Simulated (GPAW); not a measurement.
# LuAs in GPAW: convergence with plane-wave cutoff (eV)

Input of the first run (plane-wave cutoff (eV) 300); the others differ in this setting and in those tied to it:

The input run.py:

```python
from ase import Atoms
from ase.dft.bandgap import bandgap
from ase.io import write
from ase.units import GPa
from gpaw import GPAW, PW, setup_paths

setup_paths.insert(0, '.')

atoms = Atoms(['Lu', 'As'],
              cell=[[0.0, 2.838190747, 2.838190747],
                    [2.838190747, 0.0, 2.838190747],
                    [2.838190747, 2.838190747, 0.0]],
              scaled_positions=[[0.5, 0.5, 0.5],
                                [0.0, 0.0, 0.0]],
              pbc=True)

calc = GPAW(mode=PW(300),
            xc='PBE',
            kpts={'size': (6, 6, 6), 'gamma': True},
            occupations={'name': 'fermi-dirac', 'width': 0.05},
            setups={'As': 'jth', 'Lu': 'jth'},
            nbands=-14,
            convergence={'density': 1e-05, 'energy': 1e-05},
            maxiter=100,
            txt='gpaw.txt')
atoms.calc = calc
energy = atoms.get_potential_energy()
forces = atoms.get_forces()
stress = atoms.get_stress()
calc.write('gs.gpw')
write('result.traj', atoms)
print(f'Energy: {energy:.6f} eV')
print('Forces (eV/A):')
print(forces.round(4))
print('Stress (GPa):', (stress / GPa).round(3))
print('Fermi level:', round(calc.get_fermi_level(), 4), 'eV')
print(f'Gap: {bandgap(calc)[0]:.4f} eV, direct: {bandgap(calc, direct=True)[0]:.4f} eV')
```

Potentials or basis: JTH PAW 2.0, PBE, pw.

Command:

```bash
$ OMP_NUM_THREADS=1 python run.py
```

The cell is a database's computed one.

Hardware: 1 thread of Arm Neoverse V2, on a shared host.

| plane-wave cutoff (eV) | energy less the tightest run, at zero smearing (meV/atom) | pressure (GPa) | SCF cycles | CPU time (s) | peak memory (GiB) |
| --- | --- | --- | --- | --- | --- |
| 300 | 1596.41 | -68.18 | 18 | 17 | 0.15 |
| 350 | 304.73 | -15.33 | 18 | 18 | 0.15 |
| 400 | 60.80 | -1.95 | 18 | 16 | 0.16 |
| 500 | 26.96 | 0.97 | 18 | 25 | 0.17 |
| 600 | 12.64 | 0.69 | 17 | 29 | 0.18 |
| 700 | 5.06 | 0.97 | 18 | 31 | 0.19 |
| 800 | 3.78 | 0.99 | 18 | 43 | 0.21 |
| 1000 | 0.53 | 1.00 | 18 | 58 | 0.24 |
| 1200 | 0.00 | 1.01 | 18 | 90 | 0.29 |

Against the tightest run, the energy stays within 1 meV/atom from 1000 on; the pressure stays within 0.1 GPa from 700 on. The tightest run that finished is the yardstick and may itself not be fully converged.

Caveat, for the tightest run too: one-centre terms of the f shell are cut off; the program truncates these outside data sets. Spin-orbit coupling is left out, which matters for the levels of Lu.
